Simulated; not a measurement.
## CsHgF₃: frozen-core PAW against all-electron methods

```yaml
crystal:
  lattice:
    - [4.57000, 0.00000, 0.00000]
    - [0.00000, 4.57000, 0.00000]
    - [0.00000, 0.00000, 4.57000]
  atoms:
    - { symbol: Cs, position: [0.00000, 0.00000, 0.00000] }
    - { symbol: Hg, position: [0.50000, 0.50000, 0.50000] }
    - { symbol: F, position: [0.00000, 0.50000, 0.50000] }
    - { symbol: F, position: [0.50000, 0.00000, 0.50000] }
    - { symbol: F, position: [0.50000, 0.50000, 0.00000] }
```

Atoms are numbered in the order listed.

The cell is COD entry 1527533, as deposited and not checked against the literature; nothing was relaxed.

No spin–orbit coupling, which matters for the heavy atoms here.

All numbers are computed: DFT, PBE, PAW with the program's default frozen-core files, scalar-relativistic; DFT, PBE, all-electron LAPW, scalar-relativistic.

For PAW: a Γ-centred 5×5×5 k mesh, Fermi–Dirac smearing of 0.03 eV, cutoff 420 eV, no spin polarisation. LAPW targets a basis error of 0.5 meV/atom. The runs share mesh, smearing and spin set-up. Plane-wave (PAW) pressures include the program's estimate of the Pulay term.

Stress and pressure are positive in compression.

Levels count from the top of the valence band.

PAW results:

```tsv
quantity	PAW
pressure (GPa)	3.61
band gap (eV)	0.668
highest filled level at X (eV)	-1.922
lowest empty level at X (eV)	3.261
highest filled level at M (eV)	0.000
lowest empty level at M (eV)	4.266
highest filled level at R (eV)	0.000
lowest empty level at R (eV)	5.575
```

(1) What does LAPW (all electrons) give for the same quantities?

Results:

(1) 
| quantity | LAPW |
| --- | --- |
| pressure (GPa) | 3.58 |
| band gap (eV) | 0.668 |
| highest filled level at X (eV) | -1.920 |
| lowest empty level at X (eV) | 3.262 |
| highest filled level at M (eV) | 0.000 |
| lowest empty level at M (eV) | 4.268 |
| highest filled level at R (eV) | 0.000 |
| lowest empty level at R (eV) | 5.578 |

Of two timed runs behind this (inputs of 5 atoms), the shorter took 16 s of wall time and the longer 51 s, on 2 threads (processor not recorded). The program was a development build.
